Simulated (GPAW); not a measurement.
The system is Ta3Ru.

```
Ta Ru
1.0
     0.00000    3.21829    3.21829
     3.21829    0.00000    3.21829
     3.21829    3.21829    0.00000
Ta Ru
3 1
Direct
  0.50000 0.50000 0.50000
  0.75000 0.75000 0.75000
  0.25000 0.25000 0.25000
  0.00000 0.00000 0.00000
```

The cell comes from a database or a generator and needn't be the stable form of this composition.

* Program: GPAW 26.7.0
* Task: relaxation of cell and atoms
* Functional: PBEsol
* Dispersion: D4
* Potentials or basis: PAW data sets generated in the run's folder for this functional
* Cutoff: 600 eV
* Basis: pw
* k mesh: 7 × 7 × 7
* Occupations: fermi-dirac, width 0.05 eV
* Spin: no spin polarisation

At the start: pressure -6.7 GPa; volume 16.67 Å³/atom.

Q: How do energy, volume and symmetry change on relaxing?

A: Over 3 steps the energy falls by 10.0 meV/atom and the volume is 16.18 Å³/atom (-2.9 %); space group Fm-3m (No. 225, to 0.05 Å).

The path:
| step | energy change (eV) | largest force (eV/Å) | pressure (GPa) | volume (Å³) |
| --- | --- | --- | --- | --- |
| 1 | 0.0000 | 0.0000 | -6.70 | 66.67 |
| 2 | -0.0181 | 0.0000 | -5.04 | 66.17 |
| 3 | -0.0400 | 0.0000 | 0.18 | 64.73 |

Final structure:
```yaml
crystal:
  lattice:
    - [0.00000, 3.18683, 3.18683]
    - [3.18683, 0.00000, 3.18683]
    - [3.18683, 3.18683, 0.00000]
  atoms:
    - { symbol: Ta, position: [0.50000, 0.50000, 0.50000] }
    - { symbol: Ta, position: [0.75000, 0.75000, 0.75000] }
    - { symbol: Ta, position: [0.25000, 0.25000, 0.25000] }
    - { symbol: Ru, position: [0.00000, 0.00000, 0.00000] }
```

Caveat: the real-space grid changes only in steps as the cell moves; pairwise dispersion overbinds metals, which lowers pressure and volume.

The PBEsol+D4 cell relaxation behind this (4 atoms in its input) took 4.3 min (wall time) on one thread of Arm Neoverse V2. The host was shared with other jobs, which can slow a run.
